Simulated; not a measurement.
# AgI: response to strain, part 2 of 2

AgI is deformed so: zz strain of +1 %. What stress and forces result, by LAPW, PAW and all-electron datasets made for the crystal?

DFT PBEsol; a database cell (COD). «Crystal datasets» are all-electron PAW datasets made for this crystal. Earlier steps stand in the parts before.

### Step 5. Datasets made for this crystal

Contents of input.yaml:

```yaml
crystal:
  lattice:
    - [4.58, 0.0, 0.0]
    - [0.0, 4.58, 0.0]
    - [0.0, 0.0, 6.06]
  atoms:
    - { symbol: Ag, position: [0.0, 0.0, 0.0] }
    - { symbol: Ag, position: [0.5, 0.5, 0.0] }
    - { symbol: I, position: [0.5, 0.0, 0.3] }
    - { symbol: I, position: [0.0, 0.5, 0.7] }
kpoints:
  mp_grid: { grid: [5, 5, 4] }
scf:
  occupations: { method: fermi_dirac, width: 0.01 }
hamiltonian:
  xc: pbesol
  pseudopotentials: { kind: all_electron, datasets: crystal }
output:
  forces: true
  stress: true
  eigenvalues: true
  efg: { contact_densities: true }
```

Command:

```bash
$ dft run input.yaml --threads 1 --pin off --max-ram 6144MiB --backend cpu --events-out ev --progress --plain --runs-dir out
```

Output:

```text
hamiltonian.pseudopotentials.datasets: crystal makes datasets for this crystal and solves the spheres of its atoms anew in each pass: cutoff 240.0 eV, the density's 960.0 eV; for an error of 0.50 meV an atom under PBE, 2.0 meV for the cell; an energy difference from a run of another recipe may be off by several times the error for the cell, under r2SCAN by more, where some 0.1 meV an atom stays at smaller errors; Ag in spheres of 1.376 Å, 11 of its electrons in bands, 8 on its site; I in spheres of 1.376 Å, 7 of its electrons in bands, 10 on its site; only band paths and densities of states list, in semicore columns, the levels of the semicore shells that are solved separately: 4s of Ag, 4p of Ag, 4d of I
Ag, I: output.efg is read without spin–orbit coupling, which moves field gradients at and beside such atoms by some per cent and up to a factor of two; PAW files take it under magnetization.noncollinear and magnetization.spin_orbit
Engine: dft
Pseudopotentials: kind: all_electron
Pseudopotential: Ag, paw, valence charge 19, recommended cutoff 240 eV (normal), Koelling and Harmon's equation, gaussian nucleus
Pseudopotential: I, paw, valence charge 17, recommended cutoff 240 eV (normal), Koelling and Harmon's equation, gaussian nucleus
Functional definition: PBEsol
  exchange = pbesol_x
  correlation = pbesol_c
Crystal: 4 atoms, lattice volume = 127.117 Å³
Basis set: ecut = 240 eV, 1051 PW (Γ), exchange–correlation on 48×48×64 points (8 copies of the dense FFT grid, shifted against one another)
Bands: 22, of which v1, the nominal top of the filled ones, is band 18 counted from 1 (17 counted from 0)
Symmetry: 16 space group operations
Space group: P4/nmm (ITA 129), of the structure as read, at distance tolerance 5.0e-5 Å
k-points: 18 of 100
Non-local potential: Ag, projectors of the file, l = 0: 1, l = 1: 1, l = 2: 2
Non-local potential: I, projectors of the file, l = 0: 1, l = 1: 1
PAW form: soft (Blöchl's): semilocal exchange-correlation on the pseudo side does not see the compensation charge
PAW one-centre angular grid: Ag, 590 points (default); XC on its mesh's 1875 points in the sphere
PAW one-centre angular grid: I, 110 points (default); XC on its mesh's 1859 points in the sphere
Initial density: superposition of atomic densities (neutral atoms: chi_scale 0, normalization atom)
Initial wavefunctions: pseudopotential atomic-orbital guess
Functional: x = pbesol(κ = 0.804, μ = 0.12345679012345678), c = pbesol(β = 0.046)
iter 1 solved again at ethr=3.33e-3 eV; its pass at ethr=1.00e-1 eV (dr2=1.20e0 eV) is discarded
SCF iter   1: F=—  HF=-676299.535798 eV  |F-HF|=—  |Δ(HF+E_count)|=         —  Δρ=2.32e-2  dr2=1.05e0  ethr=3.33e-3  ⟨swp⟩=5.5  Hψ=2166  notcnv=0
preconditioner: auto → Resta (q_TF=auto, 2.211 Å⁻¹)  ε∞=7.7  [insulator: Δε(μ)=1.020 eV  Ē_g=7.619 eV  σ=0.010 eV  W_gap=1.00  n_scr=28 (ndim 8)  ℏωp=19.8 eV  f_vac=0.010  D(μ)=0.00/eV (n_scr^D=0)  ε∞_Penn≈7.7]
SCF iter   2: F=—  HF=-676299.297546 eV  |F-HF|=—  |Δ(HF+E_count)|=   2.38e-1  Δρ=7.84e-3  dr2=1.08e-1  ethr=2.91e-3  ⟨swp⟩=3.0  Hψ=864  notcnv=0
SCF iter   3: F=—  HF=-676299.262285 eV  |F-HF|=—  |Δ(HF+E_count)|=   3.53e-2  Δρ=3.65e-3  dr2=2.07e-2  ethr=3.00e-4  ⟨swp⟩=3.4  Hψ=1039  notcnv=0  defer=5
SCF iter   4: F=—  HF=-676299.264707 eV  |F-HF|=—  |Δ(HF+E_count)|=   2.42e-3  Δρ=2.12e-3  dr2=4.94e-3  ethr=5.74e-5  ⟨swp⟩=3.4  Hψ=1112  notcnv=0  defer=3
SCF iter   5: F=—  HF=-676299.265721 eV  |F-HF|=—  |Δ(HF+E_count)|=   1.01e-3  Δρ=1.04e-3  dr2=1.24e-3  ethr=1.37e-5  ⟨swp⟩=2.4  Hψ=800  notcnv=0  defer=4
iter 6 solved again at ethr=1.42e-7 eV; its pass at ethr=3.44e-6 eV (dr2=5.10e-5 eV) is discarded
SCF iter   6: F=—  HF=-676299.265731 eV  |F-HF|=—  |Δ(HF+E_count)|=   1.00e-5  Δρ=1.84e-4  dr2=5.14e-5  ethr=1.42e-7  ⟨swp⟩=3.1  Hψ=1777  notcnv=0  defer=2
SCF iter   7: F=—  HF=-676299.265779 eV  |F-HF|=—  |Δ(HF+E_count)|=   4.83e-5  Δρ=9.66e-5  dr2=1.25e-5  ethr=1.42e-7  ⟨swp⟩=2.7  Hψ=743  notcnv=0  defer=2
SCF iter   8: F=—  HF=-676299.265786 eV  |F-HF|=—  |Δ(HF+E_count)|=   6.69e-6  Δρ=2.31e-5  dr2=1.02e-6  ethr=3.47e-8  ⟨swp⟩=3.1  Hψ=824  notcnv=0  defer=1
SCF iter   9: F=—  HF=-676299.265787 eV  |F-HF|=—  |Δ(HF+E_count)|=   9.42e-7  Δρ=1.12e-5  dr2=2.84e-7  ethr=2.85e-9  ⟨swp⟩=3.1  Hψ=948  notcnv=0
SCF iter  10: F=-676299.265787 eV  HF=-676299.265787 eV  |F-HF|=2.39e-8  |Δ(HF+E_count)|=   1.51e-7  Δρ=2.98e-6  dr2=2.18e-8  ethr=7.89e-10  ⟨swp⟩=3.0  Hψ=820  notcnv=0
SCF 1 converged in 10 iterations: F = -676299.265787 eV  dr2 = 2.18e-8
  Residual-converged pass: ⟨swp⟩=3.5  Hψ=1033  notcnv=0  max |occ|·‖R‖ = 6.6e-6 eV (tolerance 6.7e-6 eV)  dr2=2.22e-8  dr2_onsite=5.34e-9  max |Δocc| = 0.0e0
SCF converged after 10 iterations
Free energy (F): -676299.265787 eV
Harris-Foulkes:  -676299.265787 eV  (|F-HF|=2.39e-8)
Internal energy: -676299.265787 eV  (E = F + TS)
E sigma→0 (E₀):  -676299.265787 eV
Past the cutoff: the bands carry plane waves up to 1.75 times it, of which those up to 1.5 times it add -0.000346 eV an atom, each by itself; the spheres take 0.000443 eV an atom off the energy for waves past 1.75 times it
By the cutoff:   a pressure is off by up to 0.007 GPa (1.2 times the spheres' own share and the shells' term, over an atom's volume, and 0.004 GPa: a bound that held against runs at twice the plane waves)
Past the cutoffs: a stress includes 0.0015 GPa for waves and charges beyond them, in addition to the slope of what the spheres take
In the spheres:  the bands' charges fall short by 9.7e-7 e at most (sound up to 1e-3), those of shells solved beside the bands by 1.8e-7 e (sound up to 5e-4)
Fermi energy:    9.518197 eV
--- Per-component energies (eV) ---
  The terms above E_closure are by the made datasets' own strengths, without shells solved beside the bands.
--- Forces (eV/Å), atoms counted from 1 ---
  atom   1  Ag     0.00000000     0.00000000     0.00000000
  atom   2  Ag     0.00000000     0.00000000     0.00000000
  atom   3  I     -0.00000000     0.00000000    -0.54669523
  atom   4  I     -0.00000000     0.00000000     0.54669523
  max |Σ_I F_I| component: 1.11e-16 eV/Å
--- Stress (GPa, compression-positive) ---
       -2.693249       0.000000       0.000000
        0.000000      -2.693249       0.000000
        0.000000       0.000000      -2.184984
  P = ⅓ Tr σ = -2.5238 GPa (-25.238 kbar)
  It holds what live shells' own plane waves past their cutoff add
--- PAW observables at the nuclei: V_zz in 10²¹ V/m², potentials from the cell's mean, atoms counted from 1 ---
  atom   1  Ag V_zz =    -0.675465   η = 0.0000   by run symmetry: allowed
            electrostatic potential = -7472.582787 V   contact ρ = 946948.654349 e/Å³
  atom   2  Ag V_zz =    -0.675465   η = 0.0000   by run symmetry: allowed
            electrostatic potential = -7472.582787 V   contact ρ = 946948.654349 e/Å³
  atom   3  I  V_zz =   +12.198041   η = 0.0000   by run symmetry: allowed
            electrostatic potential = -8886.341682 V   contact ρ = 1601485.047361 e/Å³
  atom   4  I  V_zz =   +12.198041   η = 0.0000   by run symmetry: allowed
            electrostatic potential = -8886.341682 V   contact ρ = 1601485.047361 e/Å³
--- Band table (eV; the first three rows and the last of 18) ---
  k-point 0: bands = ["-3.8002", "-3.1875", "4.2294", "4.8119", "4.8739", "4.8739", "5.0568", "5.5395", "5.5395", "6.0733", "6.2827", "6.3063", "6.7234", "7.0823", "7.0823", "8.1621", "8.9262", "8.9262", "10.1033", "12.2950"]
  k-point 1: bands = ["-3.7276", "-3.2693", "4.2784", "4.7172", "4.7931", "4.7931", "5.0571", "5.6104", "5.6104", "6.0848", "6.2836", "6.3063", "6.7234", "7.2861", "7.2861", "7.9168", "8.6398", "8.6398", "10.9178", "12.4600"]
  k-point 2: bands = ["-3.6090", "-3.3972", "4.3846", "4.5662", "4.7274", "4.7274", "5.0574", "5.6630", "5.6630", "6.0964", "6.2669", "6.3062", "6.7234", "7.6444", "7.6444", "7.7837", "8.2076", "8.2076", "12.0782", "12.7719"]
  k-point 17: bands = ["-3.3285", "-3.3050", "4.6229", "4.8103", "5.1619", "5.1941", "5.2907", "5.3545", "5.6463", "5.6670", "6.0201", "6.1104", "6.1665", "6.2419", "6.6742", "7.2080", "7.3586", "7.8372", "12.8162", "13.3105"]
```

Run time: 11 s. Hardware: 1 thread of Intel Xeon Platinum 8488C (Sapphire Rapids), shared host; peak memory 0.58 GiB.

In short: pressure -2.52 GPa; gap on the k mesh 1.18 eV; largest force 0.547 eV/Å; Vzz Ag1 -0.68 (η = 0.00), I3 12.20 (η = 0.00) (10²¹ V/m²).

### Step 6. Side by side

Stress (GPa, compression positive):

| method | xx | yy | zz | yz | xz | xy |
| --- | --- | --- | --- | --- | --- | --- |
| LAPW | -2.69 | -2.69 | -2.18 | 0.00 | 0.00 | 0.00 |
| PAW | -2.70 | -2.70 | -2.19 | 0.00 | 0.00 | 0.00 |
| crystal datasets | -2.69 | -2.69 | -2.18 | 0.00 | 0.00 | 0.00 |

Forces (eV/Å):

| atom | LAPW x | LAPW y | LAPW z | PAW x | PAW y | PAW z | crystal datasets x | crystal datasets y | crystal datasets z |
| --- | --- | --- | --- | --- | --- | --- | --- | --- | --- |
| Ag1 | 0.000 | 0.000 | 0.000 | 0.000 | 0.000 | 0.000 | 0.000 | 0.000 | 0.000 |
| Ag2 | 0.000 | 0.000 | 0.000 | 0.000 | 0.000 | 0.000 | 0.000 | 0.000 | 0.000 |
| I3 | 0.000 | 0.000 | -0.547 | 0.000 | 0.000 | -0.549 | 0.000 | 0.000 | -0.547 |
| I4 | 0.000 | 0.000 | 0.547 | 0.000 | 0.000 | 0.549 | 0.000 | 0.000 | 0.547 |

| method | pressure (GPa) | gap on the k mesh (eV) | largest force (eV/Å) | Vzz Ag1 (10²¹ V/m²) | Vzz I3 (10²¹ V/m²) | SCF cycles, all passes |
| --- | --- | --- | --- | --- | --- | --- |
| LAPW | -2.52 | 1.18 | 0.547 | – | – | 9 |
| PAW | -2.53 | 1.18 | 0.549 | -0.68 | 12.10 | 7 |
| crystal datasets | -2.52 | 1.18 | 0.547 | -0.68 | 12.20 | 10 |

### Step 7. What came out

This closing draws on all 2 parts.

| quantity | value |
| --- | --- |
| pressure | LAPW -2.52, PAW -2.53, crystal datasets -2.52 GPa |
| largest shear or deviatoric stress (LAPW) | 0.34 GPa |

**Reading.** The largest part of the stress beyond the pressure is 0.34 GPa in size, in the zz component; the atoms are carried along and not relaxed. No run of the undeformed cell stands beside it, so the pressure holds what the given cell had before the change. PAW: stress within 0.01 GPa of LAPW, forces within 1 meV/Å. Crystal datasets: stress within 0.01 GPa of LAPW, forces within 1 meV/Å. Spin-orbit coupling is left out, though the cell holds I; in elements this heavy it can shift bands and gaps by tenths of an eV.

These are semilocal Kohn-Sham gaps, which aren't the measured quantity. Such gaps usually fall short of the measured ones; spin-orbit coupling, left out here, narrows gaps with I, so the two errors partly cancel.
